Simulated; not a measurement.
# AlTlS2O8, space group P321: a single point from an input typed as a dict

With the program through its Python package.

Typed at the interpreter:
```pycon
>>> import json
>>> import dft as az
>>> import numpy as np
>>> inputs = {
...     "crystal": {
...         "lattice": [[4.927688, 0.0, 0.0], [-2.463844, 4.267503, 0.0], [0.0, 0.0, 8.497449]],
...         "atoms": [
...             {"symbol": "Al", "position": [0.0, 0.0, 0.0]},
...             {"symbol": "Tl", "position": [0.0, 0.0, 0.5]},
...             {"symbol": "S", "position": [0.333333, 0.666667, 0.196677]},
...             {"symbol": "S", "position": [0.666667, 0.333333, 0.803323]},
...             {"symbol": "O", "position": [0.118484, 0.345109, 0.138277]},
...             {"symbol": "O", "position": [0.654891, 0.773375, 0.138277]},
...             {"symbol": "O", "position": [0.345109, 0.118484, 0.861723]},
...             {"symbol": "O", "position": [0.226625, 0.881516, 0.138277]},
...             {"symbol": "O", "position": [0.773375, 0.654891, 0.861723]},
...             {"symbol": "O", "position": [0.881516, 0.226625, 0.861723]},
...             {"symbol": "O", "position": [0.333333, 0.666667, 0.368748]},
...             {"symbol": "O", "position": [0.666667, 0.333333, 0.631252]},
...         ],
...     },
...     "kpoints": {"mp_grid": {"grid": [4, 4, 2]}},
...     "hamiltonian": {"xc": "pbe"},
...     "scf": {"occupations": {"method": "fixed"}},
...     "output": {"stress": True, "eigenvalues": True},
... }
>>> planned = az.Session.from_dict(inputs).plan(threads=1, pin="off")
DeckWarning: the atoms were moved onto the symmetric positions of the space group found under crystal.symmetry.tolerance 1.0e-5 (fractional; no operation is sought that the atoms, as they stand in a [...]
DeckWarning: basis.ecutwfc = 420 eV, auto-derived from the records' recommended cutoffs: set by Al (normal level)
>>> result = planned.execute()

>>> r = result.report
>>> r["published_state_doubts"]
[]
>>> print("%-22s %14.5f eV" % ("F = E - TS", r["free_energy_ev"]))
F = E - TS               -18325.23886 eV
>>> print("%-22s %14.5f eV" % ("E", r["internal_energy_ev"]))
E                        -18325.23886 eV
>>> print("%-22s %14.5f eV" % ("Harris-Foulkes", r["harris_foulkes_ev"]))
Harris-Foulkes           -18325.23886 eV
>>> print("%-22s %14.5f eV" % ("Fermi level", r["fermi_energy_ev"]))
Fermi level                   2.90508 eV
>>> # pressure is a third of the trace
>>> stress = np.array(r["stress_gpa"])
>>> print(f"pressure {np.trace(stress) / 3:.3f} GPa")
pressure 1.893 GPa
>>> np.round(stress, 3) + 0.0
array([[2.026, 0.   , 0.   ],
       [0.   , 2.026, 0.   ],
       [0.   , 0.   , 1.628]])
>>> gap = None if "band_edges_ev" not in r else r["band_edges_ev"][1] - r["band_edges_ev"][0]
>>> print("gap on the k mesh:", "withheld (metal, or smearing too wide to tell)" if gap is None else f"{gap:.3f} eV")
gap on the k mesh: 4.916 eV
>>> print("lowest empty less highest filled band, by band count:", round(r["gap_by_band_count_ev"], 3), "eV")
lowest empty less highest filled band, by band count: 4.916 eV
>>> keep = ["free_energy_ev", "energy_sigma0_ev", "fermi_energy_ev", "n_iterations", "converged", "magnetization_mub", "n_kpoints"]
>>> with open("altls2o8.json", "w") as handle:
...     json.dump({key: r[key] for key in keep}, handle, indent=1)
...
```

File `altls2o8.json` afterwards:
```json
{
 "free_energy_ev": -18325.23886440024,
 "energy_sigma0_ev": -18325.23886440024,
 "fermi_energy_ev": 2.9050774057694504,
 "n_iterations": 7,
 "converged": true,
 "magnetization_mub": 0.0,
 "n_kpoints": 8
}
```

What to keep in mind:
- Total energies depend on the potentials; only differences at equal settings carry meaning. A total without «per atom» is that of the cell as typed.
- Spin-orbit coupling, left out here, can change this gap by several tenths of an eV, and inverted bands can meet off the mesh.
- The Fermi level of a run with fixed occupations marks the highest occupied state on its mesh, not mid-gap.
- Only differences from the Fermi energy are physical; the zero of the scale is a convention.
- Pressure is positive in compression.
- This cell is a computed structure, which may not be the phase found in nature.
- Levels are Kohn-Sham eigenvalues on this mesh, without spin-orbit coupling.
- Warnings are shown shortened and without file and line.
- Finished in 3.6 s on 1 thread of Intel(R) Xeon(R) Platinum 8488C (Sapphire Rapids), with other jobs on the host, peak memory 0.46 GiB.

(Lines on the test bed's own set-up are left out of the output.)
